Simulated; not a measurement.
**Calculated O-17 NMR of the central transition for SnO₂**

Cell: a computed structure from the Materials Project (it need not be an observed phase).

Space group Pbcn (No. 60); a = 4.7351, b = 5.7509, c = 5.2471 Å.

| site | Wyckoff | site symmetry | x | y | z |
| --- | --- | --- | --- | --- | --- |
| Sn | 4c | .2. | 0.5000 | 0.6654 | 0.7500 |
| O | 8d | 1 | 0.7303 | 0.6071 | 0.0786 |

One atom of each set is listed.

The numbers come from a DFT calculation (PBE, plane waves and PAW, scalar-relativistic, 420 eV cutoff, Γ-centred 5×4×5 k-points, Fermi–Dirac smearing 0.02 eV).

O-17 has I = 5/2 and Q = -25.58 mb (Pyykkö 2018); at 23.5 T its Larmor frequency is ν₀ = 135.7 MHz. Only the quadrupole interaction is simulated: positions count from each site's isotropic chemical shift, and J coupling is left out, as are shift anisotropy and dipolar coupling, which fast spinning averages.

Problem. Give C_Q, η, the quadrupolar product P_Q = |C_Q|(1 + η²/3)^½, the second-order isotropic shift and the breadth of the pattern (fast magic-angle spinning) for each O site.

Solution. 

```csv
site,first shell,C_Q (MHz),η,P_Q (MHz),δ_QIS (ppm),breadth (kHz)
O,3 Sn at 2.04–2.11 Å; also 1 Sn at 3.32 Å,6.53,0.42,6.71,-14.7,4.62
```

δ_QIS = −(ν_Q²/30ν₀²)[I(I+1) − 3/4](1 + η²/3) × 10⁶ ppm with ν_Q = 3|C_Q|/[2I(2I−1)]; it falls as 1/B₀² in ppm, and the breadth as 1/B₀ in kHz.

At O V_zz stands upright on the plane through its three neighbours (within 2°).

At this cell the PBE pressure is 7 GPa, so with PBE the cell would grow if it were relaxed. The entry's cell may itself be off. Without spin–orbit coupling (the program notes it for Sn) the gradients can shift by some per cent, and by up to a factor of two, as the program warns.

The run behind this (12 atoms in its input) needed 10 s on one thread of AMD EPYC 9R14 (Zen 4). The command was `dft run input.yaml --threads 1 --pin off --max-ram 2560MiB --backend cpu --events-out ev --progress --plain --runs-dir out`. The host was shared with other jobs. The program was a development build.
